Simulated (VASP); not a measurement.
Write the native input for VASP 6.6.1 that does the following.

| Property | Result |
| --- | --- |
| Task | optical spectrum |
| Functional | RPBE |
| Potentials or basis | VASP PAW PBE potentials, release 64 (Hf_pv) |
| Cutoff | 520 eV |
| k mesh | 6 × 6 × 6 |
| Occupations | methfessel-paxton, width 0.2 eV |
| Spin | no spin polarisation |
| Hubbard terms | Hf d U = 6.2 eV |
| Further INCAR settings | ALGO = Fast; EDIFF = 1e-07; NBANDS = 68 |

The structure of Hf lies in Hf.cif:

```cif
data_Hf
_cell_length_a 4.44000000
_cell_length_b 4.44000000
_cell_length_c 4.44000000
_cell_angle_alpha 90.00000000
_cell_angle_beta 90.00000000
_cell_angle_gamma 90.00000000
_space_group_name_H-M_alt 'Fm-3m'
_space_group_name_Hall '-F 4 2 3'
_space_group_IT_number 225
loop_
_space_group_symop_operation_xyz
'x,y,z'
'-x,-y,-z'
'-y,x,z'
'y,-x,-z'
'-x,-y,z'
'x,y,-z'
'y,-x,z'
'-y,x,-z'
'x,-y,-z'
'-x,y,z'
'-y,-x,-z'
'y,x,z'
'-x,y,-z'
'x,-y,z'
'y,x,-z'
'-y,-x,z'
'z,x,y'
'-z,-x,-y'
'z,-y,x'
'-z,y,-x'
'z,-x,-y'
'-z,x,y'
'z,y,-x'
'-z,-y,x'
'-z,x,-y'
'z,-x,y'
'-z,-y,-x'
'z,y,x'
'-z,-x,y'
'z,x,-y'
'-z,y,x'
'z,-y,-x'
'y,z,x'
'-y,-z,-x'
'x,z,-y'
'-x,-z,y'
'-y,z,-x'
'y,-z,x'
'-x,z,y'
'x,-z,-y'
'-y,-z,x'
'y,z,-x'
'-x,-z,-y'
'x,z,y'
'y,-z,-x'
'-y,z,x'
'x,-z,y'
'-x,z,-y'
'x,y+1/2,z+1/2'
'-x,-y+1/2,-z+1/2'
'-y,x+1/2,z+1/2'
'y,-x+1/2,-z+1/2'
'-x,-y+1/2,z+1/2'
'x,y+1/2,-z+1/2'
'y,-x+1/2,z+1/2'
'-y,x+1/2,-z+1/2'
'x,-y+1/2,-z+1/2'
'-x,y+1/2,z+1/2'
'-y,-x+1/2,-z+1/2'
'y,x+1/2,z+1/2'
'-x,y+1/2,-z+1/2'
'x,-y+1/2,z+1/2'
'y,x+1/2,-z+1/2'
'-y,-x+1/2,z+1/2'
'z,x+1/2,y+1/2'
'-z,-x+1/2,-y+1/2'
'z,-y+1/2,x+1/2'
'-z,y+1/2,-x+1/2'
'z,-x+1/2,-y+1/2'
'-z,x+1/2,y+1/2'
'z,y+1/2,-x+1/2'
'-z,-y+1/2,x+1/2'
'-z,x+1/2,-y+1/2'
'z,-x+1/2,y+1/2'
'-z,-y+1/2,-x+1/2'
'z,y+1/2,x+1/2'
'-z,-x+1/2,y+1/2'
'z,x+1/2,-y+1/2'
'-z,y+1/2,x+1/2'
'z,-y+1/2,-x+1/2'
'y,z+1/2,x+1/2'
'-y,-z+1/2,-x+1/2'
'x,z+1/2,-y+1/2'
'-x,-z+1/2,y+1/2'
'-y,z+1/2,-x+1/2'
'y,-z+1/2,x+1/2'
'-x,z+1/2,y+1/2'
'x,-z+1/2,-y+1/2'
'-y,-z+1/2,x+1/2'
'y,z+1/2,-x+1/2'
'-x,-z+1/2,-y+1/2'
'x,z+1/2,y+1/2'
'y,-z+1/2,-x+1/2'
'-y,z+1/2,x+1/2'
'x,-z+1/2,y+1/2'
'-x,z+1/2,-y+1/2'
'x+1/2,y,z+1/2'
'-x+1/2,-y,-z+1/2'
'-y+1/2,x,z+1/2'
'y+1/2,-x,-z+1/2'
'-x+1/2,-y,z+1/2'
'x+1/2,y,-z+1/2'
'y+1/2,-x,z+1/2'
'-y+1/2,x,-z+1/2'
'x+1/2,-y,-z+1/2'
'-x+1/2,y,z+1/2'
'-y+1/2,-x,-z+1/2'
'y+1/2,x,z+1/2'
'-x+1/2,y,-z+1/2'
'x+1/2,-y,z+1/2'
'y+1/2,x,-z+1/2'
'-y+1/2,-x,z+1/2'
'z+1/2,x,y+1/2'
'-z+1/2,-x,-y+1/2'
'z+1/2,-y,x+1/2'
'-z+1/2,y,-x+1/2'
'z+1/2,-x,-y+1/2'
'-z+1/2,x,y+1/2'
'z+1/2,y,-x+1/2'
'-z+1/2,-y,x+1/2'
'-z+1/2,x,-y+1/2'
'z+1/2,-x,y+1/2'
'-z+1/2,-y,-x+1/2'
'z+1/2,y,x+1/2'
'-z+1/2,-x,y+1/2'
'z+1/2,x,-y+1/2'
'-z+1/2,y,x+1/2'
'z+1/2,-y,-x+1/2'
'y+1/2,z,x+1/2'
'-y+1/2,-z,-x+1/2'
'x+1/2,z,-y+1/2'
'-x+1/2,-z,y+1/2'
'-y+1/2,z,-x+1/2'
'y+1/2,-z,x+1/2'
'-x+1/2,z,y+1/2'
'x+1/2,-z,-y+1/2'
'-y+1/2,-z,x+1/2'
'y+1/2,z,-x+1/2'
'-x+1/2,-z,-y+1/2'
'x+1/2,z,y+1/2'
'y+1/2,-z,-x+1/2'
'-y+1/2,z,x+1/2'
'x+1/2,-z,y+1/2'
'-x+1/2,z,-y+1/2'
'x+1/2,y+1/2,z'
'-x+1/2,-y+1/2,-z'
'-y+1/2,x+1/2,z'
'y+1/2,-x+1/2,-z'
'-x+1/2,-y+1/2,z'
'x+1/2,y+1/2,-z'
'y+1/2,-x+1/2,z'
'-y+1/2,x+1/2,-z'
'x+1/2,-y+1/2,-z'
'-x+1/2,y+1/2,z'
'-y+1/2,-x+1/2,-z'
'y+1/2,x+1/2,z'
'-x+1/2,y+1/2,-z'
'x+1/2,-y+1/2,z'
'y+1/2,x+1/2,-z'
'-y+1/2,-x+1/2,z'
'z+1/2,x+1/2,y'
'-z+1/2,-x+1/2,-y'
'z+1/2,-y+1/2,x'
'-z+1/2,y+1/2,-x'
'z+1/2,-x+1/2,-y'
'-z+1/2,x+1/2,y'
'z+1/2,y+1/2,-x'
'-z+1/2,-y+1/2,x'
'-z+1/2,x+1/2,-y'
'z+1/2,-x+1/2,y'
'-z+1/2,-y+1/2,-x'
'z+1/2,y+1/2,x'
'-z+1/2,-x+1/2,y'
'z+1/2,x+1/2,-y'
'-z+1/2,y+1/2,x'
'z+1/2,-y+1/2,-x'
'y+1/2,z+1/2,x'
'-y+1/2,-z+1/2,-x'
'x+1/2,z+1/2,-y'
'-x+1/2,-z+1/2,y'
'-y+1/2,z+1/2,-x'
'y+1/2,-z+1/2,x'
'-x+1/2,z+1/2,y'
'x+1/2,-z+1/2,-y'
'-y+1/2,-z+1/2,x'
'y+1/2,z+1/2,-x'
'-x+1/2,-z+1/2,-y'
'x+1/2,z+1/2,y'
'y+1/2,-z+1/2,-x'
'-y+1/2,z+1/2,x'
'x+1/2,-z+1/2,y'
'-x+1/2,z+1/2,-y'
loop_
_atom_site_label
_atom_site_type_symbol
_atom_site_symmetry_multiplicity
_atom_site_Wyckoff_symbol
_atom_site_fract_x
_atom_site_fract_y
_atom_site_fract_z
_atom_site_occupancy
Hf1 Hf 4 a 0.0000000000 0.0000000000 0.0000000000 1
```

The structure of Hf lies in POSCAR:

```
Hf
 1.0000000000000000
     4.4400000000000004    0.0000000000000000    0.0000000000000000
     0.0000000000000000    4.4400000000000004    0.0000000000000000
     0.0000000000000000    0.0000000000000000    4.4400000000000004
 Hf 
   4
Cartesian
  0.0000000000000000  0.0000000000000000  0.0000000000000000
  0.0000000000000000  2.2200000000000002  2.2200000000000002
  2.2200000000000002  0.0000000000000000  2.2200000000000002
  2.2200000000000002  2.2200000000000002  0.0000000000000000
```

This isn't the form of Hf at room conditions, which is hcp.

One way to write it, as run:

INCAR

```
SYSTEM = Hf
  PREC = Accurate
  ENCUT = 520
  EDIFF = 1E-7
  ISMEAR = 1
  SIGMA = 0.2
  LREAL = .False.
  LASPH = .True.
  NELM = 80
  ALGO = Fast
  ISIF = 2
  LWAVE = .False.
  LCHARG = .False.
  LMAXMIX = 4
  LDAU = .True.
  LDAUTYPE = 2
  LDAUL = 2
  LDAUU = 6.2
  LDAUJ = 0
  LDAUPRINT = 1
  GGA = RP
  LOPTICS = .True.
  NBANDS = 68
  NEDOS = 2000
  CSHIFT = 0.1
```

KPOINTS

```
regular mesh
0
Gamma
  6 6 6
  0 0 0
```

Potentials or basis: VASP PAW PBE potentials, release 64 (Hf_pv).

The run is started by

```sh
$ ase convert -i cif -o vasp Hf.cif POSCAR
$ cat potpaw_PBE.64/Hf_pv/POTCAR > POTCAR
$ mpirun -np 1 vasp_std > vasp.out
```

It gave:

The pressure is 29.3 GPa. The band gap on the k mesh is none (metal or under the smearing width).

Caveat: the pressure on the cell as given is tens of GPa; spectra need much finer meshes, so this one isn't converged; independent-particle spectra lack excitons; the intraband (Drude) part of a metal's response may be missing; the PAW data sets were made with another functional, which shifts forces and pressure a little; U without spin polarisation on a metal has little footing; the U is typed as a test and isn't derived for this compound.

It took 71 s on 1 thread of AMD EPYC 9R45 (Zen 5), on a shared host, peak memory 0.28 GiB.
